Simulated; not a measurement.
BeNi:

```
Ni Be
1.0
     2.58700    0.00000    0.00000
     0.00000    2.58700    0.00000
     0.00000    0.00000    2.58700
Ni Be
1 1
Direct
  0.50000 0.50000 0.50000
  0.00000 0.00000 0.00000
```

The cell comes from a database or a generator and needn't be the stable form of this composition.

| Property | Result |
| --- | --- |
| Program | unnamed code |
| Task | relaxation of cell and atoms |
| Functional | PBE |
| Potentials or basis | all-electron LAPW, scalar-relativistic |
| Basis error allowed | 0.001 eV/atom |
| k mesh | 7 × 7 × 7 |
| Occupations | fermi-dirac, width 0.05 eV |
| Spin | collinear spin, ferromagnetic start |
| Starting moments | [1.0, 0.0] μB |

At the start: volume 8.66 Å³/atom.

Problem. Where does the relaxation end?

Solution. Over 5 steps the energy falls by 4.2 meV/atom and the volume is 8.91 Å³/atom (+2.9 %); space group Pm-3m (No. 221, to 0.05 Å); moment 0.00 μB per cell.

Step by step:
| step | energy change (eV) | largest force (eV/Å) | volume (Å³) |
| --- | --- | --- | --- |
| 1 | 0.0000 | 0.0000 | 17.31 |
| 2 | -0.0060 | 0.0000 | 17.54 |
| 3 | -0.0083 | 0.0000 | 17.80 |
| 4 | -0.0083 | 0.0000 | 17.81 |
| 5 | -0.0083 | 0.0000 | 17.81 |

Final structure:
```
Ni Be
1.0
     2.61158    0.00000    0.00000
     0.00000    2.61158    0.00000
     0.00000    0.00000    2.61158
Ni Be
1 1
Direct
  0.50000 0.50000 0.50000
  0.00000 0.00000 0.00000
```

Caveat: the k mesh is thin for a metal, which can move the energy by tens of meV per atom; the starting moments weren't kept.

The PBE cell relaxation behind this (2 atoms in its input) took 15 s of wall time on 2 threads of Arm Neoverse V2, with a peak memory of 0.33 GiB. The command was `dft run input.yaml --threads 2 --pin off --max-ram 6144MiB --backend cpu --events-out ev --progress --plain --runs-dir out`. The host was shared, so the time is rough. The program was a development build.
